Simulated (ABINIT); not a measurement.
Crystal: SnPt.

```
Pt Sn
1.0
     4.10140    0.00000    0.00000
    -2.05070    3.55192    0.00000
     0.00000    0.00000    5.44050
Pt Sn
2 2
Cartesian
  0.0000 0.0000 2.7203
  0.0000 0.0000 0.0000
  2.0507 1.1840 4.0804
  0.0000 2.3679 1.3601
```

* Program: ABINIT 10.8.3 (patched build)
* Task: single point
* Functional: PBE
* Potentials or basis: JTH PAW PBE v2.0
* Cutoff: 599 eV
* k mesh: 8 × 8 × 5
* Occupations: fermi-dirac, width 0.05 eV
* Spin: no spin polarisation

On this cell: pressure 7.5 GPa; largest force under 0.003 eV/Å; band gap on the k mesh none (metal or under the smearing width).

The same run follows on a disturbed copy (atoms moved at random, drawn with an rms of 0.05 Å):

```
Pt Sn
1.0
     4.10140    0.00000    0.00000
    -2.05070    3.55192    0.00000
     0.00000    0.00000    5.44050
Pt Sn
2 2
Direct
  0.99602 0.00503 0.50891
  0.00018 0.00034 0.99882
  0.64649 0.32268 0.76166
  0.33197 0.67504 0.25291
```

Task: What changes?

Result: The energy (extrapolated to zero smearing) moves by +14.6 meV/atom; pressure 8.0 GPa; largest force 1.018 eV/Å; band gap on the k mesh none (metal or under the smearing width).

Forces in eV/Å, atoms in the order of the input:
```
Pt  -0.189 -0.138 -0.751
Pt  -0.392 -0.129  0.931
Sn   0.538  0.495 -0.388
Sn   0.042 -0.229  0.208
```

Stress tensor (GPa, compression positive):
```
 9.24  0.94 -0.13
 0.94  6.37 -0.20
-0.13 -0.20  8.26
```

Caveats: the atomic spheres overlap (some runs).

Timing: of two timed runs behind this (PBE single point; inputs of 4 atoms), the shorter needed 2.3 min of wall time and the longer 12 min, on one thread of Arm Neoverse V2. Launch command: `abinit run.abi > log 2>&1`. The hosts were shared, so the times are rough.
